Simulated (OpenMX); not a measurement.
# Si2Ni (Fm-3m) in OpenMX: reference runs

Reference runs on Si2Ni: the cell as given and a disturbed copy.

Program: OpenMX 3.8.5. These are calculated values, not measurements. Logs are shortened: lines on timing, memory, paths and dates and some standing lists are left out, and cuts for length are marked.

## 1. Starting point

The structure is cubic, space group Fm-3m (No. 225). The conventional cell has a = 5.406 Å, b = 5.406 Å, c = 5.406 Å, α = 90.00°, β = 90.00°, γ = 90.00°. Around Ni (site symmetry m-3m) lie 8 Si at 2.34 Å. Si (site symmetry -43m) has 4 Ni at 2.34 Å as nearest neighbours.

## 2. Single point, PBE, collinear spin, ferromagnetic start

Input file Si2Ni.dat:

```
System.CurrrentDirectory             ./
System.Name                          Si2Ni
DATA.PATH                            ./DFT_DATA13
level.of.stdout                      1
level.of.fileout                     0
Species.Number                       2
<Definition.of.Atomic.Species
  Ni  Ni6.0H-s3p2d2          Ni_PBE13H
  Si  Si7.0-s2p2d1           Si_PBE13
Definition.of.Atomic.Species>

Atoms.Number                         3
Atoms.SpeciesAndCoordinates.Unit     FRAC
<Atoms.SpeciesAndCoordinates
    1  Ni    0.0000000000    0.0000000000    0.0000000000   9.500  8.500
    2  Si    0.7500000000    0.7500000000    0.7500000000   2.000  2.000
    3  Si    0.2500000000    0.2500000000    0.2500000000   2.000  2.000
Atoms.SpeciesAndCoordinates>

Atoms.UnitVectors.Unit               Ang
<Atoms.UnitVectors
     0.0000000000    2.7030000000    2.7030000000
     2.7030000000    0.0000000000    2.7030000000
     2.7030000000    2.7030000000    0.0000000000
Atoms.UnitVectors>

scf.XcType                           GGA-PBE
scf.SpinPolarization                 on
scf.ElectronicTemperature            580.226
scf.energycutoff                     500.0
scf.maxIter                          160
scf.EigenvalueSolver                 band
scf.Kgrid                            9 9 9
scf.Mixing.Type                      rmm-diisk
scf.Init.Mixing.Weight               0.01
scf.Min.Mixing.Weight                0.001
scf.Max.Mixing.Weight                0.2
scf.Mixing.History                   40
scf.Mixing.StartPulay                15
scf.criterion                        1.0e-8
scf.stress.tensor                    on
MD.Type                              nomd
```

Potentials or basis: OpenMX 2013 PBE set, Ni6.0H-s3p2d2, Si7.0-s2p2d1, grid cutoff 500 Ry.

On the command line:

```sh
$ openmx Si2Ni.dat -nt 1 > Si2Ni.std
```

Si2Ni.out:

```text
Required cutoff energy (Ryd) for 3D-grids = 500.0000
      Used cutoff energy (Ryd) for 3D-grids = 500.4605, 500.4605, 500.4605
  Num. of grids of a-, b-, and c-axes = 42, 42, 42

  Num.Grid1.    42
  Num.Grid2.    42
  Num.Grid3.    42

  Cell_Volume =    266.541378871138 (Bohr^3)
  GridVol     =      0.003597632260 (Bohr^3)
  Cell vectors (bohr) of the grid cell (gtv)
    gtv_a =  0.000000000000,  0.121617365408,  0.121617365408
    gtv_b =  0.121617365408,  0.000000000000,  0.121617365408
    gtv_c =  0.121617365408,  0.121617365408,  0.000000000000
    |gtv_a| =  0.171992927580
    |gtv_b| =  0.171992927580
    |gtv_c| =  0.171992927580

***********************************************************

***********************************************************
                  SCF history at MD= 1
***********************************************************

   SCF=   1  NormRD=  1.000000000000  Uele= -29.885309483950
   SCF=   2  NormRD=  5.602763413568  Uele= -29.789160406693
   SCF=   3  NormRD=  5.587340073859  Uele= -29.780622871434
   SCF=   4  NormRD=  3.165235626627  Uele= -28.263027718109
   SCF=   5  NormRD=  2.636407971884  Uele= -28.058661709664
   SCF=   6  NormRD=  2.166933953569  Uele= -28.140593737587
   SCF=   7  NormRD=  1.813727017485  Uele= -28.160055002907
   SCF=   8  NormRD=  1.525915691945  Uele= -28.183673978330
   SCF=   9  NormRD=  1.291331579488  Uele= -28.199607225002
   SCF=  10  NormRD=  1.097420144011  Uele= -28.212189825354
[... 7 lines left out ...]
   SCF=  18  NormRD=  0.025010198095  Uele= -28.261822760013
   SCF=  19  NormRD=  0.011324875702  Uele= -28.249205857270
   SCF=  20  NormRD=  0.002836107907  Uele= -28.253191485945
   SCF=  21  NormRD=  0.000126999501  Uele= -28.252455907606
   SCF=  22  NormRD=  0.000013748285  Uele= -28.252472177648
   SCF=  23  NormRD=  0.000009192860  Uele= -28.252470889246
   SCF=  24  NormRD=  0.000004224414  Uele= -28.252470777739
   SCF=  25  NormRD=  0.000001490629  Uele= -28.252470898589
   SCF=  26  NormRD=  0.000000638190  Uele= -28.252470864309
   SCF=  27  NormRD=  0.000000261813  Uele= -28.252470866412

***********************************************************
        Total energy (Hartree) at MD = 1
***********************************************************

  Uele.        -28.252470866412

  Ukin.         87.291996726119
  UH0.       -1137.030146329620
  UH1.           0.058316474619
  Una.         -75.023364365531
  Unl.         -16.692022198430
  Uxc0.        -10.911321167612
  Uxc1.        -10.911321171002
  Ucore.       987.243447159121
  Uhub.          0.000000000000
  Ucs.           0.000000000000
  Uzs.           0.000000000000
  Uzo.           0.000000000000
  Uef.           0.000000000000
  UvdW           0.000000000000
  Utot.       -175.974414872336

  Note:
[... 19 lines left out ...]
  (see also PRB 72, 045121(2005) for the energy contributions)

  Chemical potential (Hartree)      -0.108558390405

***********************************************************
           Eigenvalues (Hartree) of SCF KS-eq.
***********************************************************

   Chemical Potential (Hatree) =  -0.10855839040489
   Number of States            =  25.99999999999993
   Eigenvalues
              Up-spin           Down-spin

   kloop=0
   k1=  -0.44444 k2=  -0.44445 k3=  -0.44444

    1   -3.95442066309440  -3.95442066288871
    2   -2.50153669711859  -2.50153669673706
    3   -2.50107154243825  -2.50107154206901
    4   -2.50107151141449  -2.50107151104532
    5   -0.51998454543971  -0.51998453315146
    6   -0.46135728050899  -0.46135726769531
[... 12 lines left out ...]
   19    0.24506724689217   0.24506725900863
   20    0.26361000422784   0.26361001833873
   [... 25 higher levels ...]

   kloop=1
   k1=  -0.44444 k2=  -0.44445 k3=  -0.33333

    1   -3.95442186917222  -3.95442186896650
    2   -2.50149513333849  -2.50149513295696
    3   -2.50109638639936  -2.50109638603018
    4   -2.50109054842004  -2.50109054805081
    5   -0.52937112586681  -0.52937111332829
    6   -0.43926725176406  -0.43926723960327
[... 12 lines left out ...]
   19    0.26814552210726   0.26814553379247
   20    0.28362030765052   0.28362032096183
   [... 25 higher levels ...]

   [... 362 further k-points ...]

   kloop=364
   k1=   0.00000 k2=  -0.00000 k3=   0.00000

    1   -3.95409025782289  -3.95409025761708
    2   -2.50105608624206  -2.50105608586063
    3   -2.50100628185682  -2.50100628148779
    4   -2.50100625057637  -2.50100625020742
    5   -0.62155941269411  -0.62155940005012
    6   -0.30627506967254  -0.30627506373825
[... 12 lines left out ...]
   19    0.08939847755607   0.08939849040282
   20    0.08939849472847   0.08939850757521
   [... 25 higher levels ...]

***********************************************************
                   Mulliken populations
***********************************************************

  Total spin moment (muB)   0.000000084

                    Up spin      Down spin     Sum           Diff
      1   Ni      9.195810191  9.195810223  18.391620414  -0.000000032
      2   Si      1.902094926  1.902094867   3.804189793   0.000000058
      3   Si      1.902094926  1.902094867   3.804189793   0.000000058

 Sum of MulP: up   =    13.00000 down          =    13.00000
              total=    26.00000 ideal(neutral)=    26.00000

  Decomposed Mulliken populations

    1   Ni          Up spin      Down spin     Sum           Diff
            multiple
  s           0    1.000049744  1.000049744   2.000099487   0.000000000
   sum over m      1.000049744  1.000049744   2.000099487   0.000000000
  s           1    0.497756028  0.497756034   0.995512062  -0.000000006
   sum over m      0.497756028  0.497756034   0.995512062  -0.000000006
  s           2    0.004561646  0.004561646   0.009123292   0.000000001
   sum over m      0.004561646  0.004561646   0.009123292   0.000000001
   sum over m+mul  1.502367418  1.502367423   3.004734841  -0.000000005
  px          0    0.998840263  0.998840263   1.997680526   0.000000000
  py          0    0.998840263  0.998840263   1.997680526   0.000000000
  pz          0    0.998840263  0.998840263   1.997680526   0.000000000
   sum over m      2.996520789  2.996520789   5.993041578   0.000000000
  px          1    0.084753482  0.084753484   0.169506967  -0.000000002
  py          1    0.084753508  0.084753510   0.169507018  -0.000000002
  pz          1    0.084753432  0.084753433   0.169506865  -0.000000002
   sum over m      0.254260422  0.254260427   0.508520850  -0.000000005
   sum over m+mul  3.250781212  3.250781216   6.501562428  -0.000000005
  d3z^2-r^2   0    0.934521916  0.934521924   1.869043840  -0.000000009
  dx^2-y^2    0    0.934521911  0.934521920   1.869043831  -0.000000009
  dxy         0    0.859612778  0.859612779   1.719225557  -0.000000001
  dxz         0    0.859612830  0.859612831   1.719225662  -0.000000001
  dyz         0    0.859612479  0.859612480   1.719224959  -0.000000001
   sum over m      4.447881914  4.447881936   8.895763850  -0.000000022
  d3z^2-r^2   1    0.000338155  0.000338155   0.000676309  -0.000000000
  dx^2-y^2    1    0.000338150  0.000338150   0.000676301  -0.000000000
  dxy         1   -0.001965546 -0.001965546  -0.003931092  -0.000000000
  dxz         1   -0.001965550 -0.001965550  -0.003931101  -0.000000000
  dyz         1   -0.001965561 -0.001965561  -0.003931121  -0.000000000
   sum over m     -0.005220353 -0.005220352  -0.010440704  -0.000000001
   sum over m+mul  4.442661561  4.442661584   8.885323145  -0.000000022

    2   Si          Up spin      Down spin     Sum           Diff
            multiple
  s           0    0.625710957  0.625710957   1.251421914  -0.000000000
   sum over m      0.625710957  0.625710957   1.251421914  -0.000000000
  s           1   -0.007781140 -0.007781138  -0.015562278  -0.000000002
   sum over m     -0.007781140 -0.007781138  -0.015562278  -0.000000002
   sum over m+mul  0.617929817  0.617929819   1.235859637  -0.000000002
  px          0    0.369232570  0.369232555   0.738465125   0.000000015
  py          0    0.369232782  0.369232767   0.738465550   0.000000015
  pz          0    0.369232561  0.369232546   0.738465108   0.000000015
   sum over m      1.107697914  1.107697869   2.215395783   0.000000045
  px          1   -0.004402097 -0.004402098  -0.008804194   0.000000001
  py          1   -0.004402039 -0.004402040  -0.008804079   0.000000001
  pz          1   -0.004402024 -0.004402026  -0.008804050   0.000000001
   sum over m     -0.013206160 -0.013206163  -0.026412323   0.000000004
   sum over m+mul  1.094491754  1.094491705   2.188983459   0.000000049
  d3z^2-r^2   0    0.051897179  0.051897176   0.103794355   0.000000002
  dx^2-y^2    0    0.051897263  0.051897260   0.103794523   0.000000002
  dxy         0    0.028626264  0.028626261   0.057252525   0.000000002
  dxz         0    0.028626320  0.028626317   0.057252637   0.000000002
  dyz         0    0.028626330  0.028626327   0.057252657   0.000000002
   sum over m      0.189673354  0.189673343   0.379346697   0.000000012
   sum over m+mul  0.189673354  0.189673343   0.379346697   0.000000012

    3   Si          Up spin      Down spin     Sum           Diff
            multiple
  s           0    0.625710957  0.625710957   1.251421914  -0.000000000
   sum over m      0.625710957  0.625710957   1.251421914  -0.000000000
  s           1   -0.007781140 -0.007781138  -0.015562278  -0.000000002
   sum over m     -0.007781140 -0.007781138  -0.015562278  -0.000000002
   sum over m+mul  0.617929817  0.617929819   1.235859637  -0.000000002
  px          0    0.369232570  0.369232555   0.738465125   0.000000015
  py          0    0.369232782  0.369232768   0.738465550   0.000000015
  pz          0    0.369232561  0.369232546   0.738465108   0.000000015
   sum over m      1.107697914  1.107697869   2.215395783   0.000000045
  px          1   -0.004402097 -0.004402098  -0.008804194   0.000000001
  py          1   -0.004402039 -0.004402040  -0.008804079   0.000000001
  pz          1   -0.004402024 -0.004402026  -0.008804050   0.000000001
   sum over m     -0.013206160 -0.013206163  -0.026412323   0.000000004
   sum over m+mul  1.094491754  1.094491705   2.188983459   0.000000049
  d3z^2-r^2   0    0.051897179  0.051897176   0.103794355   0.000000002
  dx^2-y^2    0    0.051897263  0.051897260   0.103794523   0.000000002
  dxy         0    0.028626264  0.028626261   0.057252525   0.000000002
  dxz         0    0.028626320  0.028626317   0.057252637   0.000000002
  dyz         0    0.028626330  0.028626327   0.057252657   0.000000002
   sum over m      0.189673354  0.189673343   0.379346697   0.000000012
   sum over m+mul  0.189673354  0.189673343   0.379346697   0.000000012

***********************************************************
       xyz-coordinates (Ang) and forces (Hartree/Bohr)
***********************************************************

<coordinates.forces
  3
    1    Ni     0.00000   0.00000   0.00000   0.000000000115 -0.000000000000 -0.000000000000
    2    Si     4.05450   4.05450   4.05450  -0.000122303515 -0.000122185461 -0.000087220913
    3    Si     1.35150   1.35150   1.35150   0.000122303400  0.000122185461  0.000087220913
coordinates.forces>

***********************************************************
       Fractional coordinates of the final structure
***********************************************************

     1     Ni     0.00000000000000   0.00000000000000   0.00000000000000
     2     Si     0.75000000000000   0.75000000000000   0.75000000000000
     3     Si     0.25000000000000   0.25000000000000   0.25000000000000
```

Run time: 4.5 min. Hardware: 1 thread of Arm Neoverse V1, shared host; peak memory 1 GiB.

Results:

| Quantity | Value |
| --- | --- |
| Free energy | -4788.5151 eV |
| Pressure | 7.2 GPa |
| Band gap on the k mesh | none (metal or under the smearing width) |
| Net moment | 0.00 μB per cell |
| Mulliken charges | Ni -0.39; Si +0.20 e |

Caveat: Mulliken charges move with the basis; the basis of atomic orbitals isn't converged, which shifts pressures, moduli and gaps.

## 3. Single point, PBE, collinear spin, ferromagnetic start (atoms moved at random, drawn with an rms of 0.05 Å)

Si2Ni.dat: that of step 2 with these lines changed.

```diff
@@ -14,5 +14,5 @@
 <Atoms.SpeciesAndCoordinates
-    1  Ni    0.0000000000    0.0000000000    0.0000000000   9.500  8.500
-    2  Si    0.7500000000    0.7500000000    0.7500000000   2.000  2.000
-    3  Si    0.2500000000    0.2500000000    0.2500000000   2.000  2.000
+    1  Ni    0.0049260000    0.0098940000   -0.0046020000   9.500  8.500
+    2  Si    0.7533160000    0.7508790000    0.7664170000   2.000  2.000
+    3  Si    0.2446960000    0.2529610000    0.2551780000   2.000  2.000
 Atoms.SpeciesAndCoordinates>
```

Potentials or basis: OpenMX 2013 PBE set, Ni6.0H-s3p2d2, Si7.0-s2p2d1, grid cutoff 500 Ry.

On the command line:

```sh
$ openmx Si2Ni.dat -nt 1 > Si2Ni.std
```

Si2Ni.out:

```text
Required cutoff energy (Ryd) for 3D-grids = 500.0000
      Used cutoff energy (Ryd) for 3D-grids = 500.4605, 500.4605, 500.4605
  Num. of grids of a-, b-, and c-axes = 42, 42, 42

  Num.Grid1.    42
  Num.Grid2.    42
  Num.Grid3.    42

  Cell_Volume =    266.541378871138 (Bohr^3)
  GridVol     =      0.003597632260 (Bohr^3)
  Cell vectors (bohr) of the grid cell (gtv)
    gtv_a =  0.000000000000,  0.121617365408,  0.121617365408
    gtv_b =  0.121617365408,  0.000000000000,  0.121617365408
    gtv_c =  0.121617365408,  0.121617365408,  0.000000000000
    |gtv_a| =  0.171992927580
    |gtv_b| =  0.171992927580
    |gtv_c| =  0.171992927580

***********************************************************

***********************************************************
                  SCF history at MD= 1
[... 248 lines left out ...]
  py          1   -0.004297915 -0.004297915  -0.008595830   0.000000001
  pz          1   -0.004392353 -0.004392353  -0.008784706   0.000000001
   sum over m     -0.013051919 -0.013051921  -0.026103840   0.000000002
   sum over m+mul  1.095532352  1.095532328   2.191064680   0.000000024
  d3z^2-r^2   0    0.051861371  0.051861370   0.103722741   0.000000001
  dx^2-y^2    0    0.051920599  0.051920598   0.103841197   0.000000001
  dxy         0    0.028725334  0.028725333   0.057450667   0.000000001
  dxz         0    0.028646042  0.028646041   0.057292083   0.000000001
  dyz         0    0.028716453  0.028716451   0.057432904   0.000000001
   sum over m      0.189869799  0.189869793   0.379739592   0.000000006
   sum over m+mul  0.189869799  0.189869793   0.379739592   0.000000006

***********************************************************
       xyz-coordinates (Ang) and forces (Hartree/Bohr)
***********************************************************

<coordinates.forces
  3
    1    Ni     2.71730   2.70388   0.04006   0.003415619735  0.005284842385 -0.007006228930
    2    Si     4.10125   4.10784   4.06584  -0.004305962805 -0.008216099319  0.001440339379
    3    Si     1.37350   1.35116   1.34517   0.000594423704  0.002996585565  0.005907950992
coordinates.forces>

***********************************************************
       Fractional coordinates of the final structure
***********************************************************

     1     Ni     0.00492600000000   0.00989400000000   0.99539800000000
     2     Si     0.75331600000000   0.75087900000000   0.76641700000000
     3     Si     0.24469600000000   0.25296100000000   0.25517800000000
```

Si2Ni.std:

```text
*******************************************************
 Welcome to OpenMX   Ver. 3.8.5
 Copyright (C), 2002-2014, T. Ozaki
 OpenMX comes with ABSOLUTELY NO WARRANTY.
 This is free software, and you are welcome to
 redistribute it under the constitution of the GNU-GPL.
*******************************************************
[... 224 lines left out ...]
  Uzs   =       0.000000000000
  Uzo   =       0.000000000000
  Uef   =       0.000000000000
  UvdW  =       0.000000000000
  Utot  =    -175.973569158649

*******************************************************
             MD or geometry opt. at MD = 1
*******************************************************

outputting data on grids to files...

The calculation was normally finished.
```

Run time: 4.8 min. Hardware: 1 thread of Arm Neoverse V1, shared host; peak memory 1 GiB.

What came out:

```yaml
Free_energy: -4788.4923 eV
Pressure: 7.4 GPa
Largest_force: 0.484 eV/Å
Band_gap_on_the_k_mesh: none (metal or under the smearing width)
Net_moment: 0.00 μB per cell
Mulliken_charges: Ni -0.39; Si +0.20 e
```

Forces in eV/Å, atoms in the order of the input:
```
Ni   0.176  0.272 -0.360
Si  -0.221 -0.422  0.074
Si   0.031  0.154  0.304
```

Caveat: Mulliken charges move with the basis; the basis of atomic orbitals isn't converged, which shifts pressures, moduli and gaps.
